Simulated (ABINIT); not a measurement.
# LuN (Fm-3m) in ABINIT: further runs

One crystal, LuN, is run at these levels: revPBE, PW91, WC; tasks: single point.

All numbers are computed with ABINIT 10.8.3 (patched build); they aren't measurements. Logs are shortened: lines on timing, memory, paths and dates and some standing lists are left out, and cuts for length are marked. The log counts tension as positive stress, the text compression.

### 1 The crystal as given

The structure is cubic, space group Fm-3m (No. 225). Conventional cell: a = 4.766 Å, b = 4.766 Å, c = 4.766 Å, α = 90.00°, β = 90.00°, γ = 90.00°. Lu (site symmetry m-3m) has 6 N at 2.38 Å as nearest neighbours. Around N (site symmetry m-3m) lie 6 Lu at 2.38 Å.

### 2 Single point, revPBE

The input, run.abi:

```
# Pseudopotentials
pp_dirpath "./"
pseudos "Lu.GGA_PBE-JTH.xml, N.GGA_PBE-JTH.xml"

# Structure
acell 3*1.0 Angstrom
rprim
     0.0000000000     2.3830000000     2.3830000000
     2.3830000000     0.0000000000     2.3830000000
     2.3830000000     2.3830000000     0.0000000000
ntypat 2
znucl 71 7
natom 2
typat 1 2
xcart
     0.0000000000     0.0000000000     0.0000000000
     4.5032173550     4.5032173550     4.5032173550

# Plane-wave basis
ecut 31.0
pawecutdg 53.0
pawxcdev 0

# k points
kptopt 1
ngkpt 10 10 10
nshiftk 1
shiftk 0.0 0.0 0.0

# Exchange and correlation
ixc 14

# Bands and occupations
nband 19
occopt 3
tsmear 0.05 eV

# SCF cycle
nstep 100
tolvrs 1.0e-9

# Output
iomode 3
prtwf 0
prtden 0
prteig 0
prtebands 0
enunit 1
```

Potentials or basis: JTH PAW PBE v2.0.

On the command line:

```
> abinit run.abi > log 2>&1
```

run.abo:

```text
.Version 10.8.3 of ABINIT
 Symmetries : space group Fm -3 m (#225); Bravais cF (face-center cubic)
================================================================================
 Values of the parameters that define the memory need of the present run
     intxc =       0    ionmov =       0      iscf =      17    lmnmax =      32
     lnmax =       8     mgfft =      32  mpssoang =       4    mqgrid =    3001
     natom =       2  nloc_mem =       2    nspden =       1   nspinor =       1
    nsppol =       1      nsym =      48    n1xccc =       1    ntypat =       2
    occopt =       3   xclevel =       2
       mpw =        1524          nfft =       32768          nkpt =          47
 PAW method is used; the additional fine FFT grid is defined by:
   mgfftf=        45    nfftf =     91125
================================================================================
================================================================================

--------------------------------------------------------------------------------
------------- Echo of variables that govern the present computation ------------
--------------------------------------------------------------------------------
 -outvars: echo values of preprocessed input variables --------
            acell      1.8897261259E+00  1.8897261259E+00  1.8897261259E+00 Bohr
              amu      1.74967000E+02  1.40067400E+01
             ecut      3.10000000E+01 Hartree
           enunit           1
              ixc          14
         kptrlatt       10    0    0      0   10    0      0    0   10
          kptrlen      6.36851106E+01
            natom           2
            nband          19
            ngfft          32      32      32
          ngfftdg          45      45      45
             nkpt          47
            nstep         100
             nsym          48
           ntypat           2
           occopt           3
        pawecutdg      5.30000000E+01 Hartree
         pawxcdev           0
           prtden           0
        prtebands           0
           prteig           0
            prtwf           0
            rprim      0.0000000000E+00  2.3830000000E+00  2.3830000000E+00
                       2.3830000000E+00  0.0000000000E+00  2.3830000000E+00
                       2.3830000000E+00  2.3830000000E+00  0.0000000000E+00
          spgroup         225
           tolvrs      1.00000000E-09
           tsmear      1.83746611E-03 Hartree
            typat      1  2
           useylm           1
           xangst      0.0000000000E+00  0.0000000000E+00  0.0000000000E+00
                       2.3830000000E+00  2.3830000000E+00  2.3830000000E+00
            xcart      0.0000000000E+00  0.0000000000E+00  0.0000000000E+00
                       4.5032173580E+00  4.5032173580E+00  4.5032173580E+00
             xred      0.0000000000E+00  0.0000000000E+00  0.0000000000E+00
                       5.0000000000E-01  5.0000000000E-01  5.0000000000E-01
            znucl       71.00000    7.00000

================================================================================

 chkinp: Checking input parameters for consistency.

================================================================================
== DATASET  1 ==================================================================

--- !DatasetInfo
iteration_state: {dtset: 1, }
dimensions: {natom: 2, nkpt: 47, mband: 19, nsppol: 1, nspinor: 1, nspden: 1, mpw: 1524, }
cutoff_energies: {ecut:  31.0, pawecutdg:  53.0, }
electrons: {nelect:   3.00000000E+01, charge:   0.00000000E+00, occopt:   3.00000000E+00, tsmear:   1.83746611E-03, }
meta: {optdriver: 0, ionmov: 0, optcell: 0, iscf: 17, paral_kgb: 0, }
...

 Exchange-correlation functional for the present dataset will be:
  GGA: revPBE functional - ixc=14
  Zhang and Yang, PRL 80, 890 (1998)

 Real(R)+Recip(G) space primitive vectors, cartesian coordinates (Bohr,Bohr^-1):
 R(1)=  0.0000000  4.5032174  4.5032174  G(1)= -0.1110317  0.1110317  0.1110317
 R(2)=  4.5032174  0.0000000  4.5032174  G(2)=  0.1110317 -0.1110317  0.1110317
 R(3)=  4.5032174  4.5032174  0.0000000  G(3)=  0.1110317  0.1110317 -0.1110317
 Unit cell volume ucvol=  1.8264119E+02 bohr^3
 Angles (23,13,12)=  6.00000000E+01  6.00000000E+01  6.00000000E+01 degrees

 Coarse grid specifications (used for wave-functions):

 getcut: wavevector=  0.0000  0.0000  0.0000  ngfft=  32  32  32
         ecut(hartree)=     31.000   => boxcut(ratio)=   2.00478

 Fine grid specifications (used for densities):

 getcut: wavevector=  0.0000  0.0000  0.0000  ngfft=  45  45  45
         ecut(hartree)=     53.000   => boxcut(ratio)=   2.10820

--- Pseudopotential description ------------------------------------------------
- pspini: atom type   1  psp file is ./Lu.GGA_PBE-JTH.xml
 Pseudopotential format is: paw10
 basis_size (lnmax)=  8 (lmn_size= 32), orbitals=   0   0   1   1   2   2   3   3
 Spheres core radius: rc_sph= 2.50723334
 Shapefunction is SIN type: shapef(r)=[sin(pi*r/rshp)/(pi*r/rshp)]**2
 Radius for shape functions =  2.31030136
 Compensation charge density is not taken into account in XC energy/potential

- pspini: atom type   2  psp file is ./N.GGA_PBE-JTH.xml
 Pseudopotential format is: paw10
 basis_size (lnmax)=  4 (lmn_size=  8), orbitals=   0   0   1   1
 Spheres core radius: rc_sph= 1.20497474
 Shapefunction is SIN type: shapef(r)=[sin(pi*r/rshp)/(pi*r/rshp)]**2
 Radius for shape functions =  1.00243812
 Compensation charge density is not taken into account in XC energy/potential

   2.33162389E+03                                ecore*ucvol(ha*bohr**3)
--------------------------------------------------------------------------------

================================================================================

--- !BeginCycle
iteration_state: {dtset: 1, }
solver: {iscf: 17, nstep: 100, nline: 4, wfoptalg: 10, }
tolerances: {tolvrs: 1.00E-09, }
...

     iter   Etot(hartree)      deltaE(h)  residm     nres2
 ETOT  1  -276.41294171886    -2.764E+02 9.116E+01 2.697E+02
 ETOT  2  -291.99016781469    -1.558E+01 1.090E+01 2.967E+03
 ETOT  3  -286.82702288064     5.163E+00 3.555E+01 1.853E+02
 ETOT  4  -287.58586893658    -7.588E-01 4.568E+00 1.521E+02
 ETOT  5  -287.64055099110    -5.468E-02 9.162E-01 7.096E+01
 ETOT  6  -287.71549497396    -7.494E-02 3.559E-01 5.517E+01
 ETOT  7  -287.71184404866     3.651E-03 2.332E-01 4.838E+01
 ETOT  8  -287.66997508689     4.187E-02 9.474E-02 1.140E+01
 ETOT  9  -287.69244611561    -2.247E-02 3.185E-02 1.648E+01
 ETOT 10  -287.72400176157    -3.156E-02 4.904E-02 1.420E+01
 ETOT 11  -287.65671905842     6.728E-02 6.341E-01 2.361E+00
 ETOT 12  -287.65617151603     5.475E-04 1.634E-02 1.686E-01
 ETOT 13  -287.65646676805    -2.953E-04 3.504E-03 9.572E-02
 ETOT 14  -287.65628882371     1.779E-04 3.586E-02 2.000E-01
 ETOT 15  -287.65582776026     4.611E-04 8.533E-03 1.256E-01
 ETOT 16  -287.65562306743     2.047E-04 4.128E-03 3.710E-02
 ETOT 17  -287.65558147934     4.159E-05 3.438E-03 2.491E-02
 ETOT 18  -287.65562107560    -3.960E-05 3.693E-03 3.318E-02
 ETOT 19  -287.65546795481     1.531E-04 2.616E-03 4.555E-03
 ETOT 20  -287.65547318072    -5.226E-06 6.237E-03 7.438E-03
 ETOT 21  -287.65546907669     4.104E-06 2.700E-03 5.854E-03
 ETOT 22  -287.65547314423    -4.068E-06 9.597E-04 7.364E-03
 ETOT 23  -287.65547607366    -2.929E-06 1.126E-03 7.246E-03
 ETOT 24  -287.65549162718    -1.555E-05 2.139E-03 8.848E-03
 ETOT 25  -287.65546725799     2.437E-05 2.431E-04 5.978E-04
 ETOT 26  -287.65546624279     1.015E-06 3.443E-04 4.560E-04
 ETOT 27  -287.65546622740     1.539E-08 2.422E-04 7.450E-04
 ETOT 28  -287.65546981103    -3.584E-06 2.020E-04 2.160E-03
 ETOT 29  -287.65546887223     9.388E-07 1.810E-04 2.006E-03
 ETOT 30  -287.65546906034    -1.881E-07 1.015E-04 2.310E-03
 ETOT 31  -287.65546949751    -4.372E-07 1.119E-04 2.400E-03
 ETOT 32  -287.65546995823    -4.607E-07 5.107E-05 2.917E-03
 ETOT 33  -287.65547007682    -1.186E-07 7.905E-05 2.860E-03
 ETOT 34  -287.65546995528     1.215E-07 3.420E-05 2.791E-03
 ETOT 35  -287.65546792332     2.032E-06 4.354E-05 1.906E-03
 ETOT 36  -287.65546555438     2.369E-06 3.051E-05 2.155E-04
 ETOT 37  -287.65546677352    -1.219E-06 8.795E-06 1.053E-04
 ETOT 38  -287.65546662683     1.467E-07 2.380E-05 2.332E-07
 ETOT 39  -287.65546670003    -7.320E-08 7.065E-06 1.776E-05
 ETOT 40  -287.65546669789     2.142E-09 1.902E-05 9.588E-06
 ETOT 41  -287.65546669063     7.260E-09 5.647E-06 3.329E-06
 ETOT 42  -287.65546669091    -2.772E-10 1.528E-05 1.423E-06
 ETOT 43  -287.65546669059     3.155E-10 4.505E-06 1.067E-06
 ETOT 44  -287.65546668997     6.206E-10 1.217E-05 6.346E-07
 ETOT 45  -287.65546668970     2.672E-10 3.586E-06 4.120E-08
 ETOT 46  -287.65546668985    -1.433E-10 9.678E-06 1.176E-07
 ETOT 47  -287.65546668975     9.396E-11 2.852E-06 4.706E-08
 ETOT 48  -287.65546668978    -2.922E-11 7.680E-06 9.451E-08
 ETOT 49  -287.65546668968     9.646E-11 2.266E-06 2.496E-08
 ETOT 50  -287.65546668970    -1.910E-11 6.105E-06 1.780E-08
 ETOT 51  -287.65546668967     3.439E-11 1.798E-06 2.296E-09
 ETOT 52  -287.65546668968    -6.935E-12 4.843E-06 4.008E-10

 At SCF step   52       nres2   =  4.01E-10 < tolvrs=  1.00E-09 =>converged.

 Cartesian components of stress tensor (hartree/bohr^3)
  sigma(1 1)= -1.86804102E-04  sigma(3 2)=  0.00000000E+00
  sigma(2 2)= -1.86804102E-04  sigma(3 1)=  0.00000000E+00
  sigma(3 3)= -1.86804102E-04  sigma(2 1)=  0.00000000E+00

--- !ResultsGS
iteration_state: {dtset: 1, }
comment   : Summary of ground state results
lattice_vectors:
- [  0.0000000,   4.5032174,   4.5032174, ]
- [  4.5032174,   0.0000000,   4.5032174, ]
- [  4.5032174,   4.5032174,   0.0000000, ]
lattice_lengths: [   6.36851,    6.36851,    6.36851, ]
lattice_angles: [ 60.000,  60.000,  60.000, ] # degrees, (23, 13, 12)
lattice_volume:   1.8264119E+02
convergence: {deltae: -6.935E-12, res2:  4.008E-10, residm:  4.843E-06, diffor: null, }
etotal    :  -2.87655467E+02
entropy   :   0.00000000E+00
fermie    :   3.01116405E-01
cartesian_stress_tensor: # hartree/bohr^3
- [ -1.86804102E-04,   0.00000000E+00,   0.00000000E+00, ]
- [  0.00000000E+00,  -1.86804102E-04,   0.00000000E+00, ]
- [  0.00000000E+00,   0.00000000E+00,  -1.86804102E-04, ]
pressure_GPa:   5.4960E+00
xred      :
- [  0.0000E+00,   0.0000E+00,   0.0000E+00, Lu]
- [  5.0000E-01,   5.0000E-01,   5.0000E-01,  N]
cartesian_forces: # hartree/bohr
- [ -0.00000000E+00,  -0.00000000E+00,  -0.00000000E+00, ]
- [ -0.00000000E+00,  -0.00000000E+00,  -0.00000000E+00, ]
force_length_stats: {min:   0.00000000E+00, max:   0.00000000E+00, mean:   0.00000000E+00, }
...

 Integrated electronic density in atomic spheres:
 ------------------------------------------------
 Atom  Sphere_radius  Integrated_density
    1        2.50723         22.84435521
    2        1.20497          2.48590659

================================================================================

 ----iterations are completed or convergence reached----

 Mean square residual over all n,k,spin=   85.019E-10; max=  48.426E-07
 reduced coordinates (array xred) for    2 atoms
       0.000000000000      0.000000000000      0.000000000000
       0.500000000000      0.500000000000      0.500000000000
 rms dE/dt=  0.0000E+00; max dE/dt=  0.0000E+00; dE/dt below (all hartree)
    1       0.000000000000      0.000000000000      0.000000000000
    2       0.000000000000      0.000000000000      0.000000000000

 cartesian coordinates (angstrom) at end:
    1      0.00000000000000     0.00000000000000     0.00000000000000
    2      2.38300000000000     2.38300000000000     2.38300000000000

 cartesian forces (hartree/bohr) at end:
    1     -0.00000000000000    -0.00000000000000    -0.00000000000000
    2     -0.00000000000000    -0.00000000000000    -0.00000000000000
 frms,max,avg= 0.0000000E+00 0.0000000E+00   0.000E+00  0.000E+00  0.000E+00 h/b

 cartesian forces (eV/Angstrom) at end:
    1     -0.00000000000000    -0.00000000000000    -0.00000000000000
    2     -0.00000000000000    -0.00000000000000    -0.00000000000000
 frms,max,avg= 0.0000000E+00 0.0000000E+00   0.000E+00  0.000E+00  0.000E+00 e/A
 length scales=  1.889726125908  1.889726125908  1.889726125908 bohr
              =  1.000000000000  1.000000000000  1.000000000000 angstroms
 Fermi (or HOMO) energy (eV) =   8.19379   Average Vxc (eV)= -11.60808
 Eigenvalues (   eV  ) for nkpt=  47  k points:
 kpt#   1, nband= 19, wtk=  0.00100, kpt=  0.0000  0.0000  0.0000 (reduced coord)
 -46.55973  -16.99001  -16.99001  -16.99001   -5.96861    4.55403    4.55403    4.55403
   4.73051    4.90219    4.90219    4.90219    8.32153    8.32153    8.32153   11.35915
  11.35915   11.35915   11.45388
 prteigrs : prtvol=0 or 1, do not print more k-points.

--- !EnergyTerms
iteration_state     : {dtset: 1, }
comment             : Components of total free energy in Hartree
kinetic             :  2.01324567204568E+01
hartree             :  5.93923786592812E+01
xc                  : -8.33806768278530E+00
Ewald energy        : -1.80570540503666E+02
psp_core            :  1.27661449669580E+01
local_psp           : -1.48523535927017E+02
PAW spherical_terms : -4.25142811873094E+01
internal            : -2.87655444954082E+02
'-kT*entropy'       : -1.99865219058035E-05
total_energy        : -2.87655464940604E+02
total_energy_eV     : -7.82750396226602E+03
...

--- !EnergyTermsDC
iteration_state     : {dtset: 1, }
comment             : '"Double-counting" decomposition of free energy'
band_energy         : -3.85371388881745E+00
Ewald energy        : -1.80570540503666E+02
psp_core            :  1.27661449669580E+01
xc_dc               : -5.72124992989940E+01
PAW spherical_terms : -5.87848379786345E+01
internal            : -2.87655446703154E+02
'-kT*entropy'       : -1.99865219058035E-05
total_energy_dc     : -2.87655466689676E+02
total_energy_dc_eV  : -7.82750400986070E+03
...

--- !EnergyTermsWithPAWCore
iteration_state     : {dtset: 1, }
comment             : 'Components of total free energy, including PAW core contributions'
Total energy        : -1.46187558638213E+04
Total energy DC     : -1.46187558655704E+04
Total energy (eV)   : -3.97796612246142E+05
Total energy DC (eV): -3.97796612293737E+05
...

 Cartesian components of stress tensor (hartree/bohr^3)
  sigma(1 1)= -1.86804102E-04  sigma(3 2)=  0.00000000E+00
  sigma(2 2)= -1.86804102E-04  sigma(3 1)=  0.00000000E+00
  sigma(3 3)= -1.86804102E-04  sigma(2 1)=  0.00000000E+00

-Cartesian components of stress tensor (GPa)         [Pressure=  5.4960E+00 GPa]
- sigma(1 1)= -5.49596644E+00  sigma(3 2)=  0.00000000E+00
- sigma(2 2)= -5.49596644E+00  sigma(3 1)=  0.00000000E+00
- sigma(3 3)= -5.49596644E+00  sigma(2 1)=  0.00000000E+00

== END DATASET(S) ==============================================================
================================================================================

 -outvars: echo values of variables after computation  --------
            acell      1.8897261259E+00  1.8897261259E+00  1.8897261259E+00 Bohr
           etotal     -2.8765546669E+02
            fcart     -0.0000000000E+00 -0.0000000000E+00 -0.0000000000E+00
                      -0.0000000000E+00 -0.0000000000E+00 -0.0000000000E+00
            rprim      0.0000000000E+00  2.3830000000E+00  2.3830000000E+00
                       2.3830000000E+00  0.0000000000E+00  2.3830000000E+00
                       2.3830000000E+00  2.3830000000E+00  0.0000000000E+00
           strten     -1.8680410233E-04 -1.8680410233E-04 -1.8680410233E-04
                       0.0000000000E+00  0.0000000000E+00  0.0000000000E+00
           xangst      0.0000000000E+00  0.0000000000E+00  0.0000000000E+00
                       2.3830000000E+00  2.3830000000E+00  2.3830000000E+00
             xred      0.0000000000E+00  0.0000000000E+00  0.0000000000E+00
                       5.0000000000E-01  5.0000000000E-01  5.0000000000E-01
 Calculation completed.
```

It took 2.4 min on 1 thread of Intel Xeon Platinum 8488C (Sapphire Rapids), shared host; peak memory 0.19 GiB.

What came out:

```yaml
Free_energy: -7827.5040 eV
Pressure: 5.5 GPa
Band_gap_on_the_k_mesh: none (metal or under the smearing width)
Valence_electrons_inside_the_program's_atomic_spheres: Lu 22.84; N 2.49
```

Levels at points of the mesh, in eV from the Fermi level:
```tsv
k point	band 13	band 14	band 15	band 16	band 17	band 18
(0.00, 0.00, 0.00)	0.13	0.13	0.13	3.17	3.17	3.17
(0.50, 0.00, 0.00)	-3.29	-2.84	-2.84	5.89	6.69	6.84
(0.50, 0.50, 0.00)	-2.64	-0.66	-0.66	-0.11	7.39	7.47
```

Caveat: the PAW data sets were made with another functional, which shifts forces and pressure a little.

(Part 1 of 2 ends here.)
